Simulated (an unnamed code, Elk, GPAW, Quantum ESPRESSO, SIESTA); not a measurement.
**Equation of state of TiPd under PBEsol**

It takes space group Pm-3m (No. 221, cubic). The conventional cell has a = 3.180 Å, b = 3.180 Å, c = 3.180 Å, α = 90.00°, β = 90.00°, γ = 90.00°. Pd (site symmetry m-3m) is surrounded by 8 Ti at 2.75 Å. Around Ti (site symmetry m-3m) lie 8 Pd at 2.75 Å.

The cell was scaled at fixed shape and fractions and run with SIESTA, files PseudoDojo sr-pbesol-0.4.1-standard, DZP (energy shift 0.003 Ry; two zetas on semicore shells); PBEsol, k mesh 8 × 8 × 8 on the cell of 2 atoms, fermi-dirac occupations of 0.05 eV, no spin polarisation, no spin-orbit coupling. Energies are those that the program minimises, any entropy of the smearing included. For a metal such a mesh isn't converged to the digits shown.

```tsv
V (Å³/atom)	energy over the lowest row (meV/atom)
15.1140	2.89
15.4356	0.00
15.7571	4.11
16.0787	14.87
16.4003	?
16.7219	52.62
17.0434	78.38
```

Fit the third-order Birch-Murnaghan form, give V0, B0 and B′, and predict the energy left open.

With y = (V0/V)^(2/3), E = E0 + (9 V0 B0/16) [(y - 1)³ B′ + (y - 1)² (6 - 4y)]. Least squares through the rows shown give V0 = 15.4010 Å³/atom, E0 = -0.12 meV, B0 = 175.2 GPa (1 eV/Å³ = 160.218 GPa) and B′ = 4.88, with a largest miss of 0.08 meV, so B0 and B′ are loose. At V = 16.4003 the form with these constants gives 31.22 meV; the run gave 31.27 meV an atom. Other set-ups at this level, from all their volumes (Å³/atom, GPa): Elk, all-electron APW+lo, large basis: V0 15.378, B0 170.5; GPAW, PAW data sets generated for this functional: V0 15.436, B0 170.4; the unnamed code, all-electron LAPW, scalar-relativistic: V0 15.377, B0 170.6; Quantum ESPRESSO, GBRV 1.5 PBEsol: V0 15.389, B0 170.9.

Wall time with 2 atoms in the input: PBEsol equation of state in the unnamed code, 2.4 min on one thread. Time covers all that its run computed. The hosts were shared, so times are rough. The unnamed code was a development build. Quantum ESPRESSO was version 7.5.
